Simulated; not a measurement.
Calculated field gradients at the nuclei for PbS

The cell is a Materials Project structure (computed, not necessarily an observed phase), its atoms then relaxed with PBE in this cell.

Space group Pnma (No. 62); a = 12.0278, b = 4.2250, c = 4.2750 Å.

| site | Wyckoff | site symmetry | x | y | z |
| --- | --- | --- | --- | --- | --- |
| Pb | 4c | .m. | 0.8752 | 0.2500 | 0.2490 |
| S | 4c | .m. | 0.6249 | 0.2500 | 0.2488 |

One atom of each set is listed.

Computed with an electronic-structure code: DFT, PBE, plane waves and PAW, scalar-relativistic, 420 eV cutoff, Γ-centred 3×8×8 k-points, Fermi–Dirac smearing 0.01 eV.

Conventions: |V_zz| ≥ |V_yy| ≥ |V_xx|, η = (V_xx − V_yy)/V_zz, C_Q = eQV_zz/h.

S-33: I = 3/2, Q = -69.40 mb. Nuclear quadrupole moments: year-2017 set (Pyykkö).

```json
{"site": "Pb", "atoms": "4", "first shell": "6 S at 3.00–3.01 Å", "V_zz (10²¹ V/m²)": "-0.36", "η": "0.17", "C_Q (MHz)": "–"}
{"site": "S", "atoms": "4", "first shell": "6 Pb at 3.00–3.01 Å", "V_zz (10²¹ V/m²)": "0.19", "η": "0.96", "C_Q (MHz)": "-0.314"}
```

Pb has no stable isotope with a ground-state quadrupole moment in the table, so no C_Q is given.

Spin–orbit coupling is left out, which by the program's warning shifts gradients at and beside heavy atoms such as Pb by some per cent, and by up to a factor of two. With a gap of 0.4 eV on this mesh, small gradients can still move by 0.1 × 10²¹ V/m² or more as the k-mesh gets denser. Where η is near 1 the sign of V_zz means little.

The relaxation (7 steps) took 7.9 min of wall time (7.9 min of CPU time) and 0.72 GiB at its peak, on 1 thread of Arm Neoverse N1 (aarch64; 36 cores open to the job, memory cap 3.0 GiB, no GPU), a shared host with a load of 0.9 a core.
